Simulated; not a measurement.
## BaZn: electron density at the nuclei under pressure

```
Ba Zn
1.0
     4.07851    0.00000    0.00000
     0.00000    4.07851    0.00000
     0.00000    0.00000    4.07851
Ba Zn
1 1
Direct
  0.00000 0.00000 0.00000
  0.50000 0.50000 0.50000
```

Atoms are numbered in the order listed.

Conventional cell: a = 4.079 Å, b = 4.079 Å, c = 4.079 Å, α = 90.00°, β = 90.00°, γ = 90.00°. Ba (atom 1) is surrounded by 8 Zn at 3.53 Å. Around Zn (atom 2) lie 8 Ba at 3.53 Å.

The cell is the one relaxed in the Materials Project (mp-902), not relaxed further here; entries there can be hypothetical.

No spin–orbit coupling, which matters for the heavy atoms here.

All numbers below come from DFT, r2SCAN, all-electron PAW with datasets made for the crystal, scalar-relativistic.

The runs use a Γ-centred 10×10×10 k mesh, Fermi–Dirac smearing of 0.03 eV, cutoff 240 eV (chosen by the program for this cell), no spin polarisation.

The contact density is the mean electron density over the nuclear volume; its changes set Mössbauer isomer shifts. Changes below are taken from the unscaled cell, where it is 2.06153e+06 e/Å³ at Ba1, 166454 e/Å³ at Zn2.

| V/V(cell) | P (GPa) | Δρ(0) Ba1 (e/Å³) | Δρ(0) Zn2 (e/Å³) |
| --- | --- | --- | --- |
| 0.9600 | 1.0 | ? | 0.79 |
| 1.0000 | 0.0 | 0.00 | 0.00 |
| 1.0400 | -0.8 | ? | ? |

(1) What belongs in the row "1.0400", column "Δρ(0) Zn2 (e/Å³)"?

(2) Fill in "Δρ(0) Ba1 (e/Å³)" for the row "0.9600".

(3) What belongs in the row "1.0400", column "Δρ(0) Ba1 (e/Å³)"?

The datasets are made afresh for each cell, so very small changes are uncertain. Scalar relativity leaves out the p1/2 density at heavy nuclei.

## Answers

(1) -0.69.

(2) 1.29.

(3) -1.16.

Run times: 3 timed runs behind this (inputs of 2 atoms) took 18 to 28 s of wall time each, on one thread (processor not recorded). The program was a development build.
